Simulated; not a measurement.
## VO2: Coordination and ⁵¹V quadrupole coupling

Cell: an entry of the Crystallography Open Database (COD; perhaps a calculated or model structure), its atoms then relaxed with PBE in this cell.

Space group P2/m (No. 10); a = 4.5060, b = 2.8990, c = 4.6170 Å, β = 91.79°.

```csv
site,Wyckoff,site symmetry,x,y,z
V1,1a,2/m,0.0000,0.0000,0.0000
V2,1h,2/m,0.5000,0.5000,0.5000
O3,2n,m,0.7961,0.5000,0.1945
O5,2m,m,0.7041,0.0000,0.6950
```

One atom of each set is listed.

Method: Kohn–Sham DFT, PBE, plane waves and PAW (field gradients read without the response of the frozen cores, which leaves them typically 4 to 6 % off), scalar-relativistic, collinear spin, 420 eV cutoff, Γ-centred 4×7×4 k-points, Fermi–Dirac smearing 0.02 eV. Start moments as typed (μB): 1 on each V, none on the rest.

Q(⁵¹V) = -52.00 mb.

(1) Order the V environments from the weakest to the strongest quadrupole coupling.
A. V2: 6 O at 1.93–1.97 Å
B. V1: 6 O at 1.91–1.95 Å

Answers

(1) A (1.87 MHz, η = 0.20), B (2.30 MHz, η = 0.62).

At this cell the principal stresses reach 7 GPa in size with PBE, which can matter for small gradients. With no gap above 0.1 eV, as in a metal, the gradients converge slowly in k; expect changes of a tenth or more on a denser mesh. Semilocal functionals can leave a metal where correlation in the d or f shell opens a gap in the real compound, and that would change the values at and beside V. All moments are parallel here, as the start or the cell imposes; many such compounds order antiparallel, where fields and spin densities carried over to other atoms largely cancel. The magnetic order is the one that the run reached from its start moments, not necessarily the measured one.

Timing: the run behind this (6 atoms in its input) needed 45 s (wall time) on one thread of Intel Xeon Platinum 8259CL (Skylake/Cascade Lake), with a peak memory of 0.51 GiB. Command: `dft run input.yaml --threads 1 --pin off --max-ram 3072MiB --backend cpu --events-out ev --progress --plain --runs-dir out`. The host was shared, and the program was a development build.
